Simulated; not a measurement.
Runs of the program on FeI2. It takes space group P-3m1 (No. 164, trigonal). The conventional cell has a = 4.040 Å, b = 4.040 Å, c = 6.750 Å, α = 90.00°, β = 90.00°, γ = 120.00°. Around I (site symmetry 3m) lie 3 Fe at 2.88 Å. Around Fe (site symmetry -3m) lie 6 I at 2.88 Å.

| level | share of exact exchange | gap on the mesh (eV) | pressure (GPa) | moment (μB) | largest force (eV/Å) |
| --- | --- | --- | --- | --- | --- |
| r2SCAN0 | 0.25 | none | (b) | 4.00 | 0.58 |
| r2SCAN0 form with a typed share of exact exchange | 0.5 | none | -1.4 | 4.00 | 0.61 |
| r2SCAN0 form with a typed share of exact exchange | 0.1 | none | -1.0 | 4.00 | 0.58 |
| r2SCAN0 form with a typed share of exact exchange | 0.35 | none | -1.2 | 4.00 | (a) |
| r2SCAN0 form with a typed share of exact exchange | 0 | 0.45 | -0.6 | 4.00 | 0.53 |

Alike in all rows: task single point; potentials or basis built-in PAW; spin collinear, ferromagnetic start; cell as given; k mesh 4 × 4 × 3; cutoff (eV) 500; smearing fermi-dirac 0.05 eV; the mesh is coarse, so values aren't converged.

**Question.** Fill in the values left out.

**Answer.** (a) 0.59; (b) -1.1.

Caveats: all runs use coarse meshes; the magnetic or orbital state may not be the lowest; the cell's inner coordinates are idealised or old, which leaves forces on the atoms; the PAW data sets come from PBE, with cores solved anew for the run's functional, which leaves a small shift of forces and pressure; the thresholds are loose for stress (some runs); odd divisions of the mesh miss points on the zone boundary, where band edges often lie, so the gap on the mesh can be too wide (some runs); spin-orbit coupling is left out, which moves the levels of the heavy elements (some runs).

A k mesh can miss the band edges, and the runs leave out spin-orbit coupling on I.

A gap of «none» marks a metal or a gap under the smearing width.

Time and hardware: 5 timed runs behind this (inputs of 3 atoms) needed 51 to 95 s of wall time each (median 73 s), on 2 threads of AMD EPYC 9R45 (Zen 5). For example: r2SCAN0 single point, 72 s. Launch command: `dft run input.yaml --threads 2 --pin off --max-ram 5632MiB --backend cpu --events-out ev --progress --plain --runs-dir out`. The hosts were shared, so the times are rough. The program was a development build.
